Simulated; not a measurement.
# ZnNi3C: one candidate structure

Aim: relax ZnNi3C from this start, structure listed in a database for this formula (Pm-3m, No. 221), and see where it ends.

Computed with an electronic-structure code (DFT PBE, scalar-relativistic, plane waves, PAW, unless a step's input says otherwise).

### Step 1. Starting point

The structure is cubic, space group Pm-3m (No. 221). The conventional cell has a = 3.766 Å, b = 3.766 Å, c = 3.766 Å, α = 90.00°, β = 90.00°, γ = 90.00°. Zn (site symmetry m-3m) has 12 Ni at 2.66 Å in its first shell of neighbours. Ni (site symmetry 4/mmm) is surrounded by 2 C at 1.88 Å. C (site symmetry m-3m) is surrounded by 6 Ni at 1.88 Å.

Coordinates:

```
CELL_PARAMETERS angstrom
3.76625 0.00000 0.00000
0.00000 3.76625 0.00000
0.00000 0.00000 3.76625
ATOMIC_POSITIONS crystal
Zn 0.00000 0.00000 0.00000
Ni 0.00000 0.50000 0.50000
Ni 0.50000 0.50000 0.00000
Ni 0.50000 0.00000 0.50000
C 0.50000 0.50000 0.50000
```

(A quick probe on a coarse mesh, which set the mesh and smearing, is not shown.)

### Step 3. Relaxing cell and atoms

Contents of input.yaml:

```yaml
crystal:
  lattice:
    - [3.766253, 0.0, 0.0]
    - [0.0, 3.766253, 0.0]
    - [0.0, 0.0, 3.766253]
  atoms:
    - { symbol: Zn, position: [0.0, 0.0, 0.0] }
    - { symbol: Ni, position: [0.0, 0.5, 0.5] }
    - { symbol: Ni, position: [0.5, 0.5, 0.0] }
    - { symbol: Ni, position: [0.5, 0.0, 0.5] }
    - { symbol: C, position: [0.5, 0.5, 0.5] }
basis:
  ecutwfc: 420
kpoints:
  mp_grid: { grid: [10, 10, 10] }
hamiltonian:
  xc: pbe
scf:
  occupations: { method: gaussian, width: 0.1 }
output:
  forces: true
  stress: true
  eigenvalues: true
relax:
  adjacent_minimum: "off"
  f_tol: 0.01
  max_steps: 80
  cell: { stress_tol: 0.05 }
```

Run with:

```sh
> dft run input.yaml --threads 1 --pin off --max-ram 2560MiB --backend cpu --events-out ev --progress --plain --runs-dir out
```

**Question.** What will these runs give?

The runs gave:

Formation energies count from the elements, computed with the same settings in runs not shown here.

| quantity | value |
| --- | --- |
| cell | a = 3.771 Å, b = 3.771 Å, c = 3.771 Å, α = 90.00°, β = 90.00°, γ = 90.00° |
| space group | Pm-3m (No. 221) |
| volume | 10.73 Å³/atom |
| gap on the mesh | none (metal) |
| formation energy from the elements | -0.057 eV/atom |

In words: The space group stayed Pm-3m, and from the first guess the volume went from 10.68 to 10.73 Å³/atom. With -0.06 eV/atom it lies under the elements, which doesn't yet make it stable against other compounds of them. A spin-polarised run here lost its starting moments, which speaks against magnetism, though one start doesn't rule it out.

Wall time of the runs with 5 atoms in the input: PBE single point, 7.4 s; PBE cell relaxation, 21 s. They ran on one thread of Intel Xeon Platinum 8488C (Sapphire Rapids). Each time covers all that its run computed. The hosts were shared, so the times are rough. The program was a development build.
